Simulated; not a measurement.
Calculated ¹¹³In nuclear quadrupole resonance for In2O3

Cell: a computed structure from the Materials Project (it need not be an observed phase).

```
CELL_PARAMETERS angstrom
2.75810 1.59239 4.86369
-2.75810 1.59239 4.86369
0.00000 -3.18478 4.86369
ATOMIC_POSITIONS crystal
In 0.64288 0.64288 0.64288
In 0.85712 0.85712 0.85712
In 0.35712 0.35712 0.35712
In 0.14288 0.14288 0.14288
O 0.04650 0.75000 0.45350
O 0.75000 0.45350 0.04650
O 0.45350 0.04650 0.75000
O 0.95350 0.25000 0.54650
O 0.54650 0.95350 0.25000
O 0.25000 0.54650 0.95350
```

Sites (sets of like atoms) are named by element and the number of their first atom in this list.

All values are calculated (DFT, PBE, plane waves and PAW, scalar-relativistic, 420 eV cutoff, Γ-centred 6×6×6 k-points, Fermi–Dirac smearing 0.01 eV), not measured.

¹¹³In: I = 9/2, Q = 761.0 mb (year-2017 value). Static lattice, zero field.

(1) The simulated lines lie at 3.36, 6.71, 10.1, 13.4 MHz. What are |C_Q|, η and |V_zz| at In?

Answers

(1) For I = 9/2 and η = 0 the lines are |C_Q|/24 times 1, 2, 3 and 4; η shifts the lowest up most. Here |C_Q| = 80.5 MHz, η = 0.00 and |V_zz| = 4.38 × 10²¹ V/m². The calculation gives V_zz positive; the lines don't show the sign. The site has 6 O at 2.13–2.26 Å.

An axis of threefold or higher order runs through In, so V_zz lies along it and η is zero.

At this cell the PBE pressure is 5 GPa, so with PBE the cell would grow if it were relaxed. The entry's cell may itself be off. Without spin–orbit coupling (the program notes it for In) the gradients can shift by some per cent, and by up to a factor of two, as the program warns.

The run behind this (10 atoms in its input) took 17 s (wall time) on one thread of Arm Neoverse V2, with a peak memory of 0.51 GiB. Launch command: `dft run input.yaml --threads 1 --pin off --max-ram 3072MiB --backend cpu --events-out ev --progress --plain --runs-dir out`. The host was shared, and the program was a development build.
